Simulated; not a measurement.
# NaNiO2: how the settings move a single-point run

Aim: see which settings change the result for NaNiO2, by how much, and at what cost.

Method: reference: DFT, PBE, PAW with the program's default frozen-core files, scalar-relativistic.

## Step 1: The structure to begin with

The structure is monoclinic, space group C2/m (No. 12). Conventional cell: a = 5.069 Å, b = 2.720 Å, c = 5.316 Å, α = 90.00°, β = 110.50°, γ = 90.00°. Na (site symmetry 2/m) has 6 O at 2.18 to 2.23 Å in its first shell of neighbours. Ni (site symmetry 2/m) is surrounded by 6 O at 1.86 to 2.06 Å. O (site symmetry m) has 3 Ni at 1.86 to 2.06 Å and 3 Na at 2.18 to 2.23 Å in its first shell of neighbours.

Cell or atoms stand a little off a more symmetric structure (R-3m at a tolerance of 0.3 Å), so results at this geometry aren't those of that ideal crystal.

Structure file:

```cif
data_structure
_symmetry_space_group_name_H-M 'C2/m'
_symmetry_Int_Tables_number 12
_cell_length_a 5.0687
_cell_length_b 2.7198
_cell_length_c 5.3159
_cell_angle_alpha 90.000
_cell_angle_beta 110.500
_cell_angle_gamma 90.000
_cell_volume 68.64
loop_
_atom_site_label
_atom_site_type_symbol
_atom_site_symmetry_multiplicity
_atom_site_Wyckoff_symbol
_atom_site_fract_x
_atom_site_fract_y
_atom_site_fract_z
_atom_site_occupancy
Na1 Na 2 d 0.00000 0.50000 0.50000 1
Ni1 Ni 2 a 0.00000 0.00000 0.00000 1
O1 O 4 i 0.27800 0.00000 0.79500 1
```

## Step 2: Reference

input.yaml reads:

```yaml
crystal:
  lattice:
    - [2.5343311626, -1.3598850141, 0.0]
    - [2.5343311626, 1.3598850141, 0.0]
    - [-1.861672372, 0.0, 4.9792689409]
  atoms:
    - { symbol: Na, position: [0.5, 0.5, 0.5] }
    - { symbol: Ni, position: [0.0, 0.0, 0.0] }
    - { symbol: O, position: [0.278, 0.278, 0.795] }
    - { symbol: O, position: [0.722, 0.722, 0.205] }
kpoints:
  mp_grid: { grid: [12, 12, 6] }
scf:
  occupations: { method: fermi_dirac, width: 0.03 }
  lower_state_search: "off"
hamiltonian:
  xc: pbe
  pseudopotentials: { kind: paw }
output:
  forces: true
  stress: true
  eigenvalues: true
```

On the command line:

```console
dft run input.yaml --threads 2 --pin off --max-ram 6144MiB --backend cpu --events-out ev --progress --plain --runs-dir out
```

## Step 3: Changed: eigensolver.kind davidson, basis.precision f64

Changes to input.yaml since step 2:

```diff
@@ -15,2 +15,3 @@
   lower_state_search: "off"
+  eigensolver: { kind: davidson }
 hamiltonian:
@@ -22 +23,3 @@
   eigenvalues: true
+basis:
+  precision: f64
```

Before running it: what results should come out? Wanted: for each run, ending; energy change; pressure; gap; force.

The runs gave:

```
                                              run     ending  energy change  pressure (GPa)  gap (eV)  force (eV/Å)  cycles   time
                                        reference  converged              0            30.1      0.00          0.04       9  3.7 s
1: eigensolver.kind davidson, basis.precision f64  converged   0.0 meV/atom            30.1      0.00          0.04       9  5.9 s
```

Residual by cycle in the longest SCF loop of each run; runs are numbered as in the table. The quantity is the density residual dr2, in eV.

```
cycle  reference   run 1
    1     0.0363  0.0358
    2     0.0278  0.0272
    3     2.9e-4  2.8e-4
    4     3.4e-4  3.2e-4
    5     2.6e-4  2.6e-4
    6     1.0e-4  1.1e-4
    7     4.1e-6  5.8e-6
    8     5.6e-7  5.5e-7
    9     3.6e-8  7.7e-8
```

Energy and cycle count are those of the reference, so the change (solver and arithmetic precision) left the result and the number of cycles as they were. Cost: 5.9 s against 3.7 s. The structure is not at rest: the sound run finds 30 GPa, so these are no properties of the relaxed crystal. The reference leaves spin out although Ni can carry a moment, so its state need not be the lowest.

No run allows spin polarisation, though the cell holds Ni.

Hardware used for the timed runs behind this: 2 threads of Intel Xeon Platinum 8488C (Sapphire Rapids). The hosts were shared with other jobs. The program was a development build.
